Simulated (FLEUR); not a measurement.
# Nb (Im-3m) in FLEUR: further runs

Aim: see how the results for Nb move with the level of theory and the settings. Levels: PBE, r2SCAN. Tasks: band structure, equation of state.

Everything below comes from runs of FLEUR MaX-R8.1 (later development tree). Logs are shortened: lines on timing, memory, paths and dates and some standing lists are left out, and cuts for length are marked.

**Measured values to compare with.**

From “Pressure effects on the electronic structure and superconductivity of (TaNb)0.67(HfZrTi)0.33 high entropy alloy”, 2019, arxiv:1910.08312, for a bulk crystal of Nb: bulk modulus 169 GPa.

The results are compared with them further down.

## Step 1: Starting point

The structure is cubic, space group Im-3m (No. 229). The conventional cell has a = 3.328 Å, b = 3.328 Å, c = 3.328 Å, α = 90.00°, β = 90.00°, γ = 90.00°. Nb (site symmetry m-3m) is surrounded by 8 Nb at 2.88 Å.

## Step 2: Band structure, PBE

The input, inp.xml:

```xml
<?xml version="1.0" encoding="UTF-8" standalone="no"?>
<fleurInput fleurInputVersion="0.39">
   <comment>
      Nb                                                                                                  
   </comment>
   <calculationSetup>
      <cutoffs Kmax="4.1" Gmax="12.7" GmaxXC="12.7" numbands="0"/>
      <scfLoop itmax="60" minDistance="0.00001" maxIterBroyd="15" imix="Anderson" alpha="0.05" precondParam="0.0" spinf="2.0" sdNocoIR="T"/>
      <coreElectrons ctail="T" frcor="F" kcrel="0" coretail_lmax="0"/>
      <xcFunctional name="pbe" relativisticCorrections="F"/>
      <magnetism jspins="1"/>
      <soc l_soc="F" theta="0.0" phi="0.0" spav="F"/>
      <expertModes spex="0" secvar="F"/>
      <geometryOptimization l_f="F" forcealpha="1.0" forcemix="BFGS" epsdisp="0.00001" epsforce="0.00001"/>
      <ldaU l_linMix="F" mixParam="0.05" spinf="1.0"/>
   </calculationSetup>
   <cell>
      <bzIntegration valenceElectrons="13.0" mode="hist" fermiSmearingEnergy="0.00183747">
         <kPointListSelection listName="default-1"/>
         <!-- k-points included here -->
         <xi:include xmlns:xi="http://www.w3.org/2001/XInclude" href="kpts.xml"> </xi:include>
      </bzIntegration>
      <!-- symmetry operations included here -->
      <xi:include xmlns:xi="http://www.w3.org/2001/XInclude" href="sym.xml"> </xi:include>
      <bulkLattice scale="1.0">
         <bravaisMatrix>
            <row-1>   -3.1444097850281700     3.1444097850281700     3.1444097850281700</row-1>
            <row-2>    3.1444097850281700    -3.1444097850281700     3.1444097850281700</row-2>
            <row-3>    3.1444097850281700     3.1444097850281700    -3.1444097850281700</row-3>
         </bravaisMatrix>
      </bulkLattice>
   </cell>
   <atomSpecies>
      <species name="Niobium (Nb)" element="Nb" atomicNumber="41">
         <mtSphere radius="2.52" gridPoints="833" logIncrement="0.015"/>
         <atomicCutoffs lmax="10" lnonsphr="10"/>
         <electronConfig flipSpins="F">
            <coreConfig>(1s1/2) (2s1/2) (2p1/2) (2p3/2) (3s1/2) (3p1/2) (3p3/2) (3d3/2) (3d5/2)</coreConfig>
            <valenceConfig>(4s1/2) (4p1/2) (4p3/2) (5s1/2) (4d3/2) (4d5/2)</valenceConfig>
            <stateOccupation state="(5s1/2)" spinUp="0.500000" spinDown="0.500000"/>
            <stateOccupation state="(4d3/2)" spinUp="0.800000" spinDown="0.800000"/>
            <stateOccupation state="(4d5/2)" spinUp="1.200000" spinDown="1.200000"/>
         </electronConfig>
         <energyParameters s="5" p="5" d="4" f="4"/>
         <lo type="SCLO" l="0" n="4" eDeriv="0"/>
         <lo type="SCLO" l="1" n="4" eDeriv="0"/>
         <lo type="SCLO" l="1" n="4" eDeriv="1"/>
         <lo type="SCLO" l="2" n="4" eDeriv="2"/>
         <lo type="SCLO" l="3" n="4" eDeriv="2"/>
      </species>
   </atomSpecies>
   <atomGroups>
      <atomGroup species="Niobium (Nb)">
         <relPos label="                   1">.0000000000 .0000000000 .0000000000</relPos>
         <force calculate="T" relaxXYZ="TTT"/>
      </atomGroup>
   </atomGroups>
   <output dos="F" band="F" slice="F">
      <checks vchk="F" cdinf="F"/>
      <bandDOS minEnergy="-.5*Htr" maxEnergy="0.5*Htr" sigma="0.015" storeEVData="T"/>
      <vacuumDOS vacdos="F" integ="F" star="F" nstars="0" locx1="0.0" locy1="0.0" locx2="0.0" locy2="0.0" nstm="0" tworkf="0.0"/>
      <unfoldingBand unfoldBand="F" supercellX="1" supercellY="1" supercellZ="1"/>
      <plotting iplot="0" polar="F">
         <plot TwoD="T" vec1="  1.0  0.0  0.0" vec2="  0.0  1.0  0.0" vec3="  0.0  0.0  1.0" zero="  0.0  0.0  0.0" file="plot"/>
      </plotting>
      <chargeDensitySlicing numkpt="0" minEigenval="0.0" maxEigenval="0.0" nnne="0" pallst="F"/>
      <specialOutput eonly="F"/>
      <moessbauerParams electricFieldGradient="T" isomerShift="T" coreHyperfine="T" valenceHyperfine="T"/>
      <magneticCircularDichroism mcd="F" energyLo="-10.0" energyUp="0.0"/>
   </output>
  <!-- We include the file relax.xml here to enable relaxations (see documentation) -->
  <xi:include xmlns:xi="http://www.w3.org/2001/XInclude" href="relax.xml"> <xi:fallback/> </xi:include>
</fleurInput>
```

The input, crystal.txt:

```
Nb
&input cartesian=F /
-1.6639500000  1.6639500000  1.6639500000
1.6639500000  -1.6639500000  1.6639500000
1.6639500000  1.6639500000  -1.6639500000
1.8897261246
1.0 1.0 1.0

1
41 0.0000000000  0.0000000000  0.0000000000

&kpt div1=11 div2=11 div3=11 gamma=T /
```

The input, inp.xml (bands):

```
<?xml version="1.0" encoding="UTF-8" standalone="no"?>
<fleurInput fleurInputVersion="0.39">
   <comment>
      Nb                                                                                                  
   </comment>
   <calculationSetup>
      <cutoffs Kmax="4.1" Gmax="12.7" GmaxXC="12.7" numbands="0"/>
      <scfLoop itmax="60" minDistance="0.00001" maxIterBroyd="15" imix="Anderson" alpha="0.05" precondParam="0.0" spinf="2.0" sdNocoIR="T"/>
      <coreElectrons ctail="T" frcor="F" kcrel="0" coretail_lmax="0"/>
      <xcFunctional name="pbe" relativisticCorrections="F"/>
      <magnetism jspins="1"/>
      <soc l_soc="F" theta="0.0" phi="0.0" spav="F"/>
      <expertModes spex="0" secvar="F"/>
      <geometryOptimization l_f="F" forcealpha="1.0" forcemix="BFGS" epsdisp="0.00001" epsforce="0.00001"/>
      <ldaU l_linMix="F" mixParam="0.05" spinf="1.0"/>
   </calculationSetup>
   <cell>
      <bzIntegration valenceElectrons="13.0" mode="hist" fermiSmearingEnergy="0.00183747">
         <kPointListSelection listName="path-1"/>
         <!-- k-points included here -->
         <xi:include xmlns:xi="http://www.w3.org/2001/XInclude" href="kpts.xml"> </xi:include>
      </bzIntegration>
      <!-- symmetry operations included here -->
      <xi:include xmlns:xi="http://www.w3.org/2001/XInclude" href="sym.xml"> </xi:include>
      <bulkLattice scale="1.0">
         <bravaisMatrix>
            <row-1>   -3.1444097850281700     3.1444097850281700     3.1444097850281700</row-1>
            <row-2>    3.1444097850281700    -3.1444097850281700     3.1444097850281700</row-2>
            <row-3>    3.1444097850281700     3.1444097850281700    -3.1444097850281700</row-3>
         </bravaisMatrix>
      </bulkLattice>
   </cell>
   <atomSpecies>
      <species name="Niobium (Nb)" element="Nb" atomicNumber="41">
         <mtSphere radius="2.52" gridPoints="833" logIncrement="0.015"/>
         <atomicCutoffs lmax="10" lnonsphr="10"/>
         <electronConfig flipSpins="F">
            <coreConfig>(1s1/2) (2s1/2) (2p1/2) (2p3/2) (3s1/2) (3p1/2) (3p3/2) (3d3/2) (3d5/2)</coreConfig>
            <valenceConfig>(4s1/2) (4p1/2) (4p3/2) (5s1/2) (4d3/2) (4d5/2)</valenceConfig>
            <stateOccupation state="(5s1/2)" spinUp="0.500000" spinDown="0.500000"/>
            <stateOccupation state="(4d3/2)" spinUp="0.800000" spinDown="0.800000"/>
            <stateOccupation state="(4d5/2)" spinUp="1.200000" spinDown="1.200000"/>
         </electronConfig>
         <energyParameters s="5" p="5" d="4" f="4"/>
         <lo type="SCLO" l="0" n="4" eDeriv="0"/>
         <lo type="SCLO" l="1" n="4" eDeriv="0"/>
         <lo type="SCLO" l="1" n="4" eDeriv="1"/>
         <lo type="SCLO" l="2" n="4" eDeriv="2"/>
         <lo type="SCLO" l="3" n="4" eDeriv="2"/>
      </species>
   </atomSpecies>
   <atomGroups>
      <atomGroup species="Niobium (Nb)">
         <relPos label="                   1">.0000000000 .0000000000 .0000000000</relPos>
         <force calculate="T" relaxXYZ="TTT"/>
      </atomGroup>
   </atomGroups>
   <output dos="F" band="T" slice="F">
      <checks vchk="F" cdinf="F"/>
      <bandDOS minEnergy="-.5*Htr" maxEnergy="0.5*Htr" sigma="0.015" storeEVData="T"/>
      <vacuumDOS vacdos="F" integ="F" star="F" nstars="0" locx1="0.0" locy1="0.0" locx2="0.0" locy2="0.0" nstm="0" tworkf="0.0"/>
      <unfoldingBand unfoldBand="F" supercellX="1" supercellY="1" supercellZ="1"/>
      <plotting iplot="0" polar="F">
         <plot TwoD="T" vec1="  1.0  0.0  0.0" vec2="  0.0  1.0  0.0" vec3="  0.0  0.0  1.0" zero="  0.0  0.0  0.0" file="plot"/>
      </plotting>
      <chargeDensitySlicing numkpt="0" minEigenval="0.0" maxEigenval="0.0" nnne="0" pallst="F"/>
      <specialOutput eonly="F"/>
      <moessbauerParams electricFieldGradient="T" isomerShift="T" coreHyperfine="T" valenceHyperfine="T"/>
      <magneticCircularDichroism mcd="F" energyLo="-10.0" energyUp="0.0"/>
   </output>
  <!-- We include the file relax.xml here to enable relaxations (see documentation) -->
  <xi:include xmlns:xi="http://www.w3.org/2001/XInclude" href="relax.xml"> <xi:fallback/> </xi:include>
</fleurInput>
```

Potentials or basis: all-electron, FLAPW.

Started as:

```bash
$ inpgen -f crystal.txt -profile fastHighL
$ # inp.xml edited to the form shown
$ fleur_MPI
$ fleur_MPI   # second run, on inp.xml (bands)
```

The log of the run:

```text
Welcome to FLEUR        (www.flapw.de)
      MaX-Release 8.1          (www.max-centre.eu)

 ========== k-point set info ==========
 Selected k-point list: default-1
 k-point list type: mesh
 11 x 11 x 11
 Number of k points: 56

 ------------Calculation Setup---------------------------
 Number of MPI-tasks      :            1
 Number of PE/node        :            1
 Number of OMP-threads    :            1
 Most efficient MPI parallelization for:
           1           2           4           7           8          14          28          56
 Additional eigenvalue parallelization possible
 Number of basis functions:          185
 Approximate size of matrices (H+S) per k-point:         0.001 GB
 --------------------------------------------------------
 Iteration:     1   Distance:      12.03850082 me/bohr^3
 Iteration:     2   Distance:      11.04880951 me/bohr^3
 Iteration:     3   Distance:       4.47325044 me/bohr^3
 Iteration:     4   Distance:       2.81935254 me/bohr^3
 Iteration:     5   Distance:       1.11337794 me/bohr^3
 Iteration:     6   Distance:       0.50138182 me/bohr^3
 Iteration:     7   Distance:       0.08985657 me/bohr^3
 Iteration:     8   Distance:       0.00621026 me/bohr^3
 Iteration:     9   Distance:       0.00500330 me/bohr^3
 Iteration:    10   Distance:       0.00099996 me/bohr^3
 Iteration:    11   Distance:       0.00038126 me/bohr^3
 Iteration:    12   Distance:       0.00003218 me/bohr^3
 Iteration:    13   Distance:       0.00000268 me/bohr^3

 ********************************************************************
 Run finished successfully
 Stop message:
   all done
 ********************************************************************
```

output (bands):

```text
Welcome to FLEUR        (www.flapw.de)
      MaX-Release 8.1          (www.max-centre.eu)

 ========== k-point set info ==========
 Selected k-point list: path-1
 k-point list type: path
 Number of k points: 60

 ------------Calculation Setup---------------------------
 Number of MPI-tasks      :            1
 Number of PE/node        :            1
 Number of OMP-threads    :            1
 Most efficient MPI parallelization for:
           1           2           3           4           5           6          10          12          15          20          30          60
 Additional eigenvalue parallelization possible
 Number of basis functions:          187
 Approximate size of matrices (H+S) per k-point:         0.001 GB
 --------------------------------------------------------
 Fermi energy correction for metals:
 Fermi energy in bands.* files may not be consistent with last density.
 Please correct it manually (e.g. in band.gnu file).

 Note: Band structure data (together with different weights) is also stored in the banddos.hdf file.
       A convenient way of extracting and plotting the data from that file is by making use of the

 ********************************************************************
 Run finished successfully
 Stop message:
   Charge density postprocessing done.
 ********************************************************************
```

out.xml (last iteration):

```text
<iteration numberForCurrentRun="   13" overallNumber="   13">
         <energyParameters units="Htr">
            <atomicEP atomType="1" spin="1" branch="5s" branchLowest="-1.48" branchHighest="2.37" value="0.3460066185"/>
            <atomicEP atomType="1" spin="1" branch="5p" branchLowest="-0.55" branchHighest="3.03" value="0.4588014304"/>
            <atomicEP atomType="1" spin="1" branch="4d" branchLowest="-6.58" branchHighest="0.89" value="0.4602144260"/>
            <atomicEP atomType="1" spin="1" branch="4f" branchLowest="-9.99" branchHighest="2.36" value="0.7189922388"/>
            <loAtomicEP atomType="1" spin="1" branch="4s" branchLowest="-15.50" branchHighest="-1.48" value="-1.5147036274"/>
            <loAtomicEP atomType="1" spin="1" branch="4p" branchLowest="-12.11" branchHighest="-0.55" value="-0.6386454120"/>
            <loAtomicEP atomType="1" spin="1" branch="4p" branchLowest="-12.11" branchHighest="-0.55" value="-0.6386454120"/>
            <loAtomicEP atomType="1" spin="1" branch="4d" branchLowest="-6.58" branchHighest="0.89" value="0.4590211395"/>
            <loAtomicEP atomType="1" spin="1" branch="4f" branchLowest="-9.99" branchHighest="2.36" value="0.7189939997"/>
         </energyParameters>
         <eigenvalues>
            <eigenvaluesAt spin="1" ikpt="1" k_x="0.00000000" k_y="0.00000000" k_z="0.00000000">
                      -1.5225883853       -0.6169086697       -0.6169086697       -0.6169086697        0.2601815144
                       0.4892568812        0.4892568812        0.4892568812        0.5934305505        0.5934305505
                       0.9929879673
            </eigenvaluesAt>
            <eigenvaluesAt spin="1" ikpt="2" k_x="0.00000000" k_y="0.00000000" k_z="0.09090909">
                      -1.5219465037       -0.6208604134       -0.6181178369       -0.6169389443        0.2722103663
                       0.4819801017        0.4872298134        0.5008564967        0.5831900696        0.5935453094
                       1.0022442841
            </eigenvaluesAt>
            <eigenvaluesAt spin="1" ikpt="3" k_x="0.00000000" k_y="0.00000000" k_z="0.18181818">
[... 24 lines left out ...]
            <state n="2" l="1" j="1.5" energy="-84.5235862014" weight="2.0000000000"/>
            <state n="3" l="0" j="0.5" energy="-15.4967677761" weight="1.0000000000"/>
            <state n="3" l="1" j="0.5" energy="-12.5027336930" weight="1.0000000000"/>
            <state n="3" l="1" j="1.5" energy="-11.9325789653" weight="2.0000000000"/>
            <state n="3" l="2" j="1.5" energy="-6.6479015924" weight="2.0000000000"/>
            <state n="3" l="2" j="2.5" energy="-6.5417505931" weight="3.0000000000"/>
         </coreStates>
         <allElectronCharges>
            <spinDependentCharge spin="1" total="41.0000000" interstitial="1.9360360" mtSpheres="39.0639640"/>
            <totalCharge value="40.9999999972"/>
         </allElectronCharges>
         <moessbauerParams unitsHFF="kG" unitsIS="e/bohr^3" unitsEFG="Htr/bohr^2">
            <coreIsomerShift atomType="1" isTotal="83122.01822">
               <shell n="1" l="0" isomerShift="73545.33471"/>
               <shell n="2" l="0" isomerShift="8018.93298"/>
               <shell n="2" l="1" isomerShift="123.08013"/>
               <shell n="3" l="0" isomerShift="1411.90694"/>
               <shell n="3" l="1" isomerShift="22.76346"/>
               <shell n="3" l="2" isomerShift="0.00000"/>
            </coreIsomerShift>
            <isomerShift atomType="1" nucleusRadius="0.0001070" averageDensity="83366.47646"/>
            <electricFieldGradient atomType="1" VXX="0.00000" VYY="0.00000" VZZ="0.00000" asymParam="0.00000">
            </electricFieldGradient>
         </moessbauerParams>
         <totalEnergy                                    value="    -3820.4738940172" units="Htr">
            <sumOfEigenvalues                            value="    -2261.0471500582">
               <coreElectrons value="-2256.2576350702"/>
               <valenceElectrons value="-4.7895149880"/>
            </sumOfEigenvalues>
            <densityCoulombPotentialIntegral value="-6060.2998494929"/>
            <densityEffectivePotentialIntegral value="-6215.5032105353"/>
            <chargeDenXCDenIntegral value="-119.0874038531"/>
            <FockExchangeEnergyValence value="0.0000000000"/>
            <FockExchangeEnergyCore value="0.0000000000"/>
            <atomTypeDependentContributions atomType="1">
               <electronNucleiInteractionDifferentMTs value="4601.5135604682"/>
               <MadelungTerm value="-24.1790654265"/>
            </atomTypeDependentContributions>
            <tkbTimesEntropy value="0.0005401582"/>
            <freeEnergy value="-3820.4744341754"/>
            <extrapolationTo0K value="-3820.4741640963"/>
         </totalEnergy>
         <densityConvergence units="me/bohr^3">
            <chargeDensity spin="1" distance="0.0000026838"/>
         </densityConvergence>
      </iteration>
```

Run time: 13 s. Hardware: 1 thread of Arm Neoverse V2, shared host; peak memory 0.06 GiB.

Results:

```
Free energy                                           : -103960.4055 eV
Band gap along the path                               : none (metal or under the smearing width)
Valence electrons inside the program's atomic spheres : Nb 11.06 (radii Nb 2.52 bohr)
```

Levels at the corners of the path, in eV from the Fermi level:
| point | band 2 | band 3 | band 4 | band 5 | band 6 | band 7 | band 8 | band 9 | band 10 | band 11 |
| --- | --- | --- | --- | --- | --- | --- | --- | --- | --- | --- |
| Γ | -29.70 | -29.70 | -29.70 | -5.83 | 0.40 | 0.40 | 0.40 | 3.24 | 3.24 | 14.11 |
| H | -30.57 | -30.57 | -30.57 | -3.56 | -3.56 | 5.48 | 5.48 | 5.48 | 8.91 | 8.91 |
| N | -30.96 | -30.10 | -29.71 | -3.59 | -1.56 | 2.22 | 3.26 | 3.92 | 6.22 | 11.54 |
| Γ | -29.70 | -29.70 | -29.70 | -5.83 | 0.40 | 0.40 | 0.40 | 3.24 | 3.24 | 14.11 |
| P | -30.34 | -30.34 | -30.34 | -1.04 | -1.04 | -1.04 | 4.04 | 4.04 | 9.25 | 11.70 |
| H | -30.57 | -30.57 | -30.57 | -3.56 | -3.56 | 5.48 | 5.48 | 5.48 | 8.91 | 8.91 |
| P | -30.34 | -30.34 | -30.34 | -1.04 | -1.04 | -1.04 | 4.04 | 4.04 | 9.25 | 11.70 |
| N | -30.96 | -30.10 | -29.71 | -3.59 | -1.56 | 2.22 | 3.26 | 3.92 | 6.22 | 11.54 |

Core levels (eV from the Fermi level):
| atom | levels |
| --- | --- |
| 1 Nb | 1s1/2 -18795.7, 2s1/2 -2625.1, 2p1/2 -2408.7, 2p3/2 -2312.9, 3s1/2 -434.6, 3p1/2 -353.1, 3p3/2 -337.6, 3d3/2 -193.8, 3d5/2 -190.9 |

(Continued in part 2 of 2.)
